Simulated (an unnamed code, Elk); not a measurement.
**Density of states of Sn**

```xyz
2
Lattice="-2.9158 2.9158 1.5906 2.9158 -2.9158 1.5906 2.9158 2.9158 -1.5906" Properties=species:S:1:pos:R:3 pbc="T T T"
Sn    0.0000    0.0000    0.0000
Sn    0.0000    2.9158    0.7953
```

The conventional cell has a = 5.832 Å, b = 5.832 Å, c = 3.181 Å, α = 90.00°, β = 90.00°, γ = 90.00°. Sn (atom 1) is surrounded by 6 Sn at 3.02 to 3.18 Å.

The cell is COD entry 1534488, as deposited and not checked against the literature; nothing was relaxed.

Spin–orbit coupling is left out, though it moves levels of the heavy atoms by tenths of an eV or more.

All numbers below come from DFT, PBE, all-electron APW+lo, Dirac cores, scalar-relativistic bands (Elk 11.2.3 with local patches).

Numerical set-up: a Γ-centred 10×10×10 k mesh, Fermi–Dirac smearing of 0.0816 eV, R·Kmax = 8 on the mean sphere radius, lmax = 10, no spin polarisation; the unnamed code's LAPW agrees with Elk's plain run of this crystal in finding no gap (where the two part, Elk's levels and gaps are left out).

States per eV and cell, averaged over 0.6 eV, from -11.3 to 6.4 eV, with energies (bin centres) from the Fermi level; empty bins are left out. The partial columns, the largest 5 alone, are parts inside the muffin-tin spheres by angular momentum, or the part between the spheres (interstitial), summed over atoms of an element.

| E (eV) | total | interstitial | Sn p | Sn s | Sn d | Sn f |
| --- | --- | --- | --- | --- | --- | --- |
| -11.1 | 0.07 | 0.03 | 0.00 | 0.04 | 0.00 | 0.00 |
| -10.5 | 0.26 | 0.12 | 0.01 | 0.14 | 0.00 | 0.00 |
| -10.0 | 0.38 | 0.17 | 0.01 | 0.20 | 0.00 | 0.00 |
| -9.4 | 0.49 | 0.21 | 0.03 | 0.25 | 0.00 | 0.00 |
| -8.8 | 0.57 | 0.24 | 0.03 | 0.29 | 0.00 | 0.00 |
| -8.2 | 0.68 | 0.27 | 0.05 | 0.36 | 0.01 | 0.00 |
| -7.6 | 0.91 | 0.35 | 0.06 | 0.50 | 0.01 | 0.00 |
| -7.1 | 1.03 | 0.37 | 0.06 | 0.58 | 0.01 | 0.00 |
| -6.5 | 0.60 | 0.21 | 0.05 | 0.32 | 0.01 | 0.00 |
| -5.9 | 0.56 | 0.20 | 0.06 | 0.30 | 0.01 | 0.00 |
| -5.3 | 0.60 | 0.21 | 0.07 | 0.31 | 0.01 | 0.00 |
| -4.8 | 0.41 | 0.15 | 0.06 | 0.20 | 0.00 | 0.00 |
| -4.2 | 0.42 | 0.18 | 0.10 | 0.13 | 0.00 | 0.00 |
| -3.6 | 0.77 | 0.40 | 0.26 | 0.10 | 0.01 | 0.00 |
| -3.0 | 0.97 | 0.50 | 0.35 | 0.10 | 0.02 | 0.00 |
| -2.4 | 0.93 | 0.48 | 0.36 | 0.07 | 0.02 | 0.00 |
| -1.9 | 1.24 | 0.63 | 0.52 | 0.06 | 0.03 | 0.01 |
| -1.3 | 1.27 | 0.63 | 0.54 | 0.06 | 0.03 | 0.01 |
| -0.7 | 1.00 | 0.48 | 0.42 | 0.07 | 0.03 | 0.00 |
| -0.1 | 0.95 | 0.44 | 0.38 | 0.08 | 0.04 | 0.00 |
| 0.5 | 0.98 | 0.45 | 0.38 | 0.11 | 0.04 | 0.01 |
| 1.0 | 0.88 | 0.40 | 0.33 | 0.10 | 0.04 | 0.01 |
| 1.6 | 0.93 | 0.42 | 0.36 | 0.10 | 0.05 | 0.01 |
| 2.2 | 1.19 | 0.54 | 0.46 | 0.13 | 0.06 | 0.01 |
| 2.8 | 1.06 | 0.50 | 0.39 | 0.09 | 0.06 | 0.01 |
| 3.3 | 1.27 | 0.66 | 0.42 | 0.07 | 0.10 | 0.01 |
| 3.9 | 1.55 | 0.78 | 0.56 | 0.07 | 0.11 | 0.02 |
| 4.5 | 1.57 | 0.76 | 0.61 | 0.07 | 0.11 | 0.02 |
| 5.1 | 1.36 | 0.63 | 0.57 | 0.05 | 0.09 | 0.02 |
| 5.7 | 1.36 | 0.63 | 0.58 | 0.04 | 0.08 | 0.03 |
| 6.2 | 1.18 | 0.57 | 0.48 | 0.02 | 0.09 | 0.02 |

Which of the resolved shells contributes most within 0.3 eV of the Fermi level?

Sn p, with 40 % of all states there; Sn s follows with 10 %.

Wall times with 2 atoms in the input: unnamed code, 79 s on one thread (processor not recorded). Some hosts were shared, and the unnamed code was a development build.
